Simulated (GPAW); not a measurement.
Crystal: TiTe.

```
Te Ti
1.0
     3.84200    0.00000    0.00000
    -1.92100    3.32727    0.00000
     0.00000    0.00000    6.40300
Te Ti
2 2
Cartesian
  1.9210 1.1091 4.8022
  0.0000 2.2182 1.6007
  0.0000 0.0000 3.2015
  0.0000 0.0000 0.0000
```

```yaml
Program: GPAW 26.7.0
Task: relaxation of cell and atoms
Functional: PBEsol
Potentials_or_basis: PAW data sets generated in the run's folder for this functional
Cutoff: 600 eV
Basis: pw
k_mesh: 6 × 6 × 3
Occupations: fermi-dirac, width 0.05 eV
Spin: no spin polarisation
```

At the start: pressure 2.8 GPa; volume 20.46 Å³/atom.

Question: Where does the relaxation end?

Answer: Over 9 steps the energy falls by 62.9 meV/atom and the volume is 20.27 Å³/atom (-0.9 %); space group P6_3/mmc (No. 194, to 0.05 Å).

The path:
```csv
step,energy change (eV),largest force (eV/Å),pressure (GPa),volume (Å³)
1,0.0000,0.0000,2.78,81.85
2,-0.0097,0.0000,2.32,82.16
3,-0.0576,0.0000,-1.39,84.95
4,-0.0630,0.0000,-1.90,85.33
5,-0.1026,0.0000,-4.26,86.90
6,-0.1345,0.0001,-5.50,87.34
7,-0.1851,0.0001,-4.45,85.80
8,-0.2498,0.0003,0.53,80.66
9,-0.2515,0.0002,-0.07,81.09
```

Final structure:
```yaml
crystal:
  lattice:
    - [3.60118, 0.00000, 0.00000]
    - [-1.80059, 3.11871, 0.00000]
    - [0.00000, 0.00000, 7.21988]
  atoms:
    - { symbol: Te, position: [0.66667, 0.33333, 0.75000] }
    - { symbol: Te, position: [0.33333, 0.66667, 0.25000] }
    - { symbol: Ti, position: [0.00000, 0.00000, 0.50000] }
    - { symbol: Ti, position: [0.00000, 0.00000, 0.00000] }
```

Caveat: the real-space grid changes only in steps as the cell moves.

Run time: the PBEsol cell relaxation behind this (4 atoms in its input) needed 5.9 min on one thread of Arm Neoverse V1. The host was shared with other jobs.
